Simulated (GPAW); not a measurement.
# Pt (Im-3m) in GPAW: notebook

Runs on Pt. Level: PBEsol. Tasks: relaxation of cell and atoms.

Everything below comes from runs of GPAW 26.7.0. Logs are shortened: lines on timing, memory, paths and dates and some standing lists are left out, and cuts for length are marked. The log counts tension as positive stress, the text compression.

### Step 1. The crystal as given

Symmetry: Im-3m, No. 229, cubic system. The conventional cell has a = 3.168 Å, b = 3.168 Å, c = 3.168 Å, α = 90.00°, β = 90.00°, γ = 90.00°. Pt (site symmetry m-3m) has 8 Pt at 2.74 Å as nearest neighbours.

This isn't the form of Pt at room conditions, which is fcc.

### Step 2. Relaxation of cell and atoms, PBEsol, target pressure 20 GPa, at which the enthalpy is minimised

run.py reads:

```python
from ase import Atoms
from ase.filters import FrechetCellFilter
from ase.io import write
from ase.optimize import BFGS
from ase.units import GPa
from gpaw import GPAW, PW, setup_paths

setup_paths.insert(0, '.')

atoms = Atoms(['Pt'],
              cell=[[-1.58422, 1.58422, 1.58422],
                    [1.58422, -1.58422, 1.58422],
                    [1.58422, 1.58422, -1.58422]],
              scaled_positions=[[0.0, 0.0, 0.0]],
              pbc=True)

calc = GPAW(mode=PW(600),
            xc='PBEsol',
            kpts={'size': (12, 12, 12), 'gamma': True},
            occupations={'name': 'fermi-dirac', 'width': 0.05},
            nbands=17,
            convergence={'density': 1e-05, 'forces': 0.0001},
            maxiter=150,
            txt='gpaw.txt')
atoms.calc = calc
opt = BFGS(FrechetCellFilter(atoms, scalar_pressure=20 * GPa), trajectory='relax.traj', logfile='-')
done = opt.run(fmax=0.02, steps=60)
calc.write('gs.gpw')
write('result.traj', atoms)
print('Converged:', done)
print('Cell:', atoms.cell.cellpar().round(4))
print('Volume:', round(atoms.get_volume(), 4))
print(atoms.get_scaled_positions().round(5))
```

Potentials or basis: PAW data sets generated in the run's folder for this functional, pw.

Command:

```bash
$ gpaw-setup -f PBEsol Pt
$ OMP_NUM_THREADS=1 python run.py
```

gpaw.txt:

```text
__  _  _
 | _ |_)|_||  |
 |__||  | ||/\| - 26.7.0

Input parameters:
  mode=PW(ecut=600.0),
  convergence={'density': 1e-05, 'forces': 0.0001},
  kpts=MonkhorstPack(size=(12, 12, 12), gamma=True),
  maxiter=150,
  nbands=17,
  occupations=Occupations(name='fermi-dirac', width=0.05),
  xc=XC(name='PBEsol')

Diagonalizing LCAO Hamiltonian
Converting LCAO to pw mode

       Pt

Atoms  # Å, Bohr magnetons
|   | symbol |        x |        y |        z |    initial magnetic moments |
|---|--------|----------|----------|----------|-----------------------------|
| 0 |     Pt | 0.000000 | 0.000000 | 0.000000 | ( 0.0000,  0.0000,  0.0000) |

Unit cell  # Å
| periodic |         x |         y |         z |  lengths |     angles |
|----------|-----------|-----------|-----------|----------|------------|
|      yes | -1.584220 |  1.584220 |  1.584220 | 2.743950 | 109.471221 |
|      yes |  1.584220 | -1.584220 |  1.584220 | 2.743950 | 109.471221 |
|      yes |  1.584220 |  1.584220 | -1.584220 | 2.743950 | 109.471221 |

Number of symmetries: 48
Symmetry operations  # r_c * U_cc + t_c -> r_c
|    | kind |            matrix            |
|----|------|------------------------------|
|  0 |  σ   |  1, 1, 1,  0, 0,-1,  0,-1, 0 |
|  1 |  C4  |  1, 1, 1,  0, 0,-1, -1, 0, 0 |
|  2 |  C2  |  1, 1, 1,  0,-1, 0,  0, 0,-1 |
|  3 |  S6  |  1, 1, 1,  0,-1, 0, -1, 0, 0 |
|  4 |  S6  |  1, 1, 1, -1, 0, 0,  0, 0,-1 |
|  5 |  C4  |  1, 1, 1, -1, 0, 0,  0,-1, 0 |
|  6 |  E   |  1, 0, 0,  0, 1, 0,  0, 0, 1 |
|  7 |  σ   |  1, 0, 0,  0, 1, 0, -1,-1,-1 |
|  8 |  σ   |  1, 0, 0,  0, 0, 1,  0, 1, 0 |
[... 189 lines left out ...]
|          5 |         7.306 |     2.000 |
[... 9 lines left out ...]
|         15 |        38.693 |     0.000 |
|         16 |        38.693 |     0.000 |

No gap
No difference between direct/indirect transitions

Stress tensor  # eV/Ang^3
|         x |         y |        z |
|-----------|-----------|----------|
|  0.071614 | -0.000000 | 0.000000 |
| -0.000000 |  0.071614 | 0.000000 |
|  0.000000 |  0.000000 | 0.071614 |

Forces  # eV/Ang
|       x |        y |       z |
|---------|----------|---------|
| 0.00000 | -0.00000 | 0.00000 |  # Pt   0

Interpolating wave functions to new cell

       Pt

Atoms  # Å, Bohr magnetons
|   | symbol |        x |         y |        z |    initial magnetic moments |
|---|--------|----------|-----------|----------|-----------------------------|
| 0 |     Pt | 0.000000 | -0.000000 | 0.000000 | ( 0.0000,  0.0000,  0.0000) |

Unit cell  # Å
| periodic |         x |         y |         z |  lengths |     angles |
|----------|-----------|-----------|-----------|----------|------------|
|      yes | -1.515068 |  1.515068 |  1.515068 | 2.624174 | 109.471221 |
|      yes |  1.515068 | -1.515068 |  1.515068 | 2.624174 | 109.471221 |
|      yes |  1.515068 |  1.515068 | -1.515068 | 2.624174 | 109.471221 |

Number of symmetries: 48
Symmetry operations  # r_c * U_cc + t_c -> r_c
|    | kind |            matrix            |
|----|------|------------------------------|
|  0 |  σ   |  1, 1, 1,  0, 0,-1,  0,-1, 0 |
|  1 |  C4  |  1, 1, 1,  0, 0,-1, -1, 0, 0 |
|  2 |  C2  |  1, 1, 1,  0,-1, 0,  0, 0,-1 |
|  3 |  S6  |  1, 1, 1,  0,-1, 0, -1, 0, 0 |
|  4 |  S6  |  1, 1, 1, -1, 0, 0,  0, 0,-1 |
|  5 |  C4  |  1, 1, 1, -1, 0, 0,  0,-1, 0 |
|  6 |  E   |  1, 0, 0,  0, 1, 0,  0, 0, 1 |
|  7 |  σ   |  1, 0, 0,  0, 1, 0, -1,-1,-1 |
|  8 |  σ   |  1, 0, 0,  0, 0, 1,  0, 1, 0 |
[... 205 lines left out ...]
Stress tensor  # eV/Ang^3
|         x |         y |         z |
|-----------|-----------|-----------|
| -0.184856 | -0.000000 | -0.000000 |
| -0.000000 | -0.184856 |  0.000000 |
| -0.000000 |  0.000000 | -0.184856 |

Forces  # eV/Ang
|        x |        y |        z |
|----------|----------|----------|
| -0.00000 | -0.00000 | -0.00000 |  # Pt   0

Interpolating wave functions to new cell

       Pt

Atoms  # Å, Bohr magnetons
|   | symbol |        x |         y |         z |    initial magnetic moments |
|---|--------|----------|-----------|-----------|-----------------------------|
| 0 |     Pt | 0.000000 | -0.000000 | -0.000000 | ( 0.0000,  0.0000,  0.0000) |

Unit cell  # Å
| periodic |         x |         y |         z |  lengths |     angles |
|----------|-----------|-----------|-----------|----------|------------|
|      yes | -1.529396 |  1.529396 |  1.529396 | 2.648992 | 109.471221 |
|      yes |  1.529396 | -1.529396 |  1.529396 | 2.648992 | 109.471221 |
|      yes |  1.529396 |  1.529396 | -1.529396 | 2.648992 | 109.471221 |

Number of symmetries: 48
Symmetry operations  # r_c * U_cc + t_c -> r_c
|    | kind |            matrix            |
|----|------|------------------------------|
|  0 |  σ   |  1, 1, 1,  0, 0,-1,  0,-1, 0 |
|  1 |  C4  |  1, 1, 1,  0, 0,-1, -1, 0, 0 |
|  2 |  C2  |  1, 1, 1,  0,-1, 0,  0, 0,-1 |
|  3 |  S6  |  1, 1, 1,  0,-1, 0, -1, 0, 0 |
|  4 |  S6  |  1, 1, 1, -1, 0, 0,  0, 0,-1 |
|  5 |  C4  |  1, 1, 1, -1, 0, 0,  0,-1, 0 |
|  6 |  E   |  1, 0, 0,  0, 1, 0,  0, 0, 1 |
|  7 |  σ   |  1, 0, 0,  0, 1, 0, -1,-1,-1 |
|  8 |  σ   |  1, 0, 0,  0, 0, 1,  0, 1, 0 |
[... 204 lines left out ...]
Stress tensor  # eV/Ang^3
|         x |         y |         z |
|-----------|-----------|-----------|
| -0.115692 |  0.000000 | -0.000000 |
|  0.000000 | -0.115692 |  0.000000 |
| -0.000000 |  0.000000 | -0.115692 |

Forces  # eV/Ang
|       x |       y |       z |
|---------|---------|---------|
| 0.00000 | 0.00000 | 0.00000 |  # Pt   0

Interpolating wave functions to new cell

       Pt

Atoms  # Å, Bohr magnetons
|   | symbol |        x |         y |         z |    initial magnetic moments |
|---|--------|----------|-----------|-----------|-----------------------------|
| 0 |     Pt | 0.000000 | -0.000000 | -0.000000 | ( 0.0000,  0.0000,  0.0000) |

Unit cell  # Å
| periodic |         x |         y |         z |  lengths |     angles |
|----------|-----------|-----------|-----------|----------|------------|
|      yes | -1.527448 |  1.527448 |  1.527448 | 2.645618 | 109.471221 |
|      yes |  1.527448 | -1.527448 |  1.527448 | 2.645618 | 109.471221 |
|      yes |  1.527448 |  1.527448 | -1.527448 | 2.645618 | 109.471221 |

Number of symmetries: 48
Symmetry operations  # r_c * U_cc + t_c -> r_c
|    | kind |            matrix            |
|----|------|------------------------------|
|  0 |  σ   |  1, 1, 1,  0, 0,-1,  0,-1, 0 |
|  1 |  C4  |  1, 1, 1,  0, 0,-1, -1, 0, 0 |
|  2 |  C2  |  1, 1, 1,  0,-1, 0,  0, 0,-1 |
|  3 |  S6  |  1, 1, 1,  0,-1, 0, -1, 0, 0 |
|  4 |  S6  |  1, 1, 1, -1, 0, 0,  0, 0,-1 |
|  5 |  C4  |  1, 1, 1, -1, 0, 0,  0,-1, 0 |
|  6 |  E   |  1, 0, 0,  0, 1, 0,  0, 0, 1 |
|  7 |  σ   |  1, 0, 0,  0, 1, 0, -1,-1,-1 |
|  8 |  σ   |  1, 0, 0,  0, 0, 1,  0, 1, 0 |
[... 203 lines left out ...]
Stress tensor  # eV/Ang^3
|         x |         y |         z |
|-----------|-----------|-----------|
| -0.124516 | -0.000000 |  0.000000 |
| -0.000000 | -0.124516 |  0.000000 |
|  0.000000 |  0.000000 | -0.124516 |

Forces  # eV/Ang
|       x |       y |       z |
|---------|---------|---------|
| 0.00000 | 0.00000 | 0.00000 |  # Pt   0

# Writing to gs.gpw (mode='')
```

It took 36 s on 1 thread of Arm Neoverse V2, shared host; peak memory 0.18 GiB.

Results:

```yaml
Free_energy: -7.1590 eV
Relaxed_volume: 14.25 Å³/atom
Relaxed_cell: a = 2.646 Å, b = 2.646 Å, c = 2.646 Å, α = 109.47°, β = 109.47°, γ = 109.47°
Space_group_after_relaxing_to_0.05_Å: Im-3m (No. 229)
Energy_change_on_relaxing_the_enthalpy_is_what_falls: +25.2 meV/atom
Ionic_steps: 4
Pressure_after_relaxing: 19.9 GPa
Band_gap_on_the_k_mesh: none (metal or under the smearing width)
```

Step by step:
```csv
step,energy change (eV),largest force (eV/Å),pressure (GPa),volume (Å³)
1,0.0000,0.0000,-11.47,15.90
2,0.0781,0.0000,29.62,13.91
3,0.0186,0.0000,18.54,14.31
4,0.0252,0.0000,19.95,14.25
```

Final structure:
```
Pt
1.0
    -1.52745    1.52745    1.52745
     1.52745   -1.52745    1.52745
     1.52745    1.52745   -1.52745
Pt
1
Direct
  0.00000 0.00000 0.00000
```

Levels at points of the mesh, in eV from the Fermi level:
```
           k point  band 4  band 5  band 6  band 7  band 8  band 9  band 10  band 11  band 12  band 13
(0.00, 0.00, 0.00)  -10.45   -3.95   -3.95   -3.95   -1.09   -1.09    17.65    17.65    17.65    28.24
(0.50, 0.50, 0.00)   -7.46   -5.61   -1.27   -0.67    0.03    1.38     7.39    13.58    17.21    25.72
(0.50, 0.50, 0.50)   -7.02   -7.02    0.74    0.74    0.74    8.09     8.09     8.09    14.58    20.48
```

Caveat: the real-space grid changes only in steps as the cell moves.

### Step 3. Relaxation of cell and atoms, PBEsol, target pressure 30 GPa, at which the enthalpy is minimised

run.py, as its differences from that of step 2:

```diff
@@ -25,3 +25,3 @@
 atoms.calc = calc
-opt = BFGS(FrechetCellFilter(atoms, scalar_pressure=20 * GPa), trajectory='relax.traj', logfile='-')
+opt = BFGS(FrechetCellFilter(atoms, scalar_pressure=30 * GPa), trajectory='relax.traj', logfile='-')
 done = opt.run(fmax=0.02, steps=60)
```

Potentials or basis: PAW data sets generated in the run's folder for this functional, pw.

Command:

```bash
$ gpaw-setup -f PBEsol Pt
$ OMP_NUM_THREADS=1 python run.py
```

Wall time 38 s (1 thread of Arm Neoverse V2, shared host); peak memory 0.18 GiB.

The run converged. Its results:

* Free energy: -7.1048 eV
* Relaxed volume: 13.90 Å³/atom
* Relaxed cell: a = 2.624 Å, b = 2.624 Å, c = 2.624 Å, α = 109.47°, β = 109.47°, γ = 109.47°
* Space group after relaxing (to 0.05 Å): Im-3m (No. 229)
* Energy change on relaxing (the enthalpy is what falls): +79.3 meV/atom
* Ionic steps: 4
* Pressure after relaxing: 29.8 GPa
* Band gap on the k mesh: none (metal or under the smearing width)

The path:
| step | energy change (eV) | largest force (eV/Å) | pressure (GPa) | volume (Å³) |
| --- | --- | --- | --- | --- |
| 1 | 0.0000 | 0.0000 | -11.47 | 15.90 |
| 2 | 0.2195 | 0.0000 | 49.40 | 13.33 |
| 3 | 0.0606 | 0.0000 | 26.66 | 14.01 |
| 4 | 0.0793 | 0.0000 | 29.81 | 13.90 |

Final structure:
```
Pt
1.0
    -1.51484    1.51484    1.51484
     1.51484   -1.51484    1.51484
     1.51484    1.51484   -1.51484
Pt
1
Direct
  0.00000 0.00000 0.00000
```

Levels at points of the mesh, in eV from the Fermi level:
```tsv
k point	band 4	band 5	band 6	band 7	band 8	band 9	band 10	band 11	band 12	band 13
(0.00, 0.00, 0.00)	-10.72	-4.10	-4.10	-4.10	-1.14	-1.14	17.66	17.66	17.66	28.56
(0.50, 0.50, 0.00)	-7.72	-5.83	-1.31	-0.69	-0.03	1.45	7.65	13.59	17.48	25.90
(0.50, 0.50, 0.50)	-7.29	-7.29	0.78	0.78	0.78	8.17	8.17	8.17	14.99	20.89
```

Caveat: the real-space grid changes only in steps as the cell moves. The run has no spin-orbit coupling, so splittings on Pt are missing.
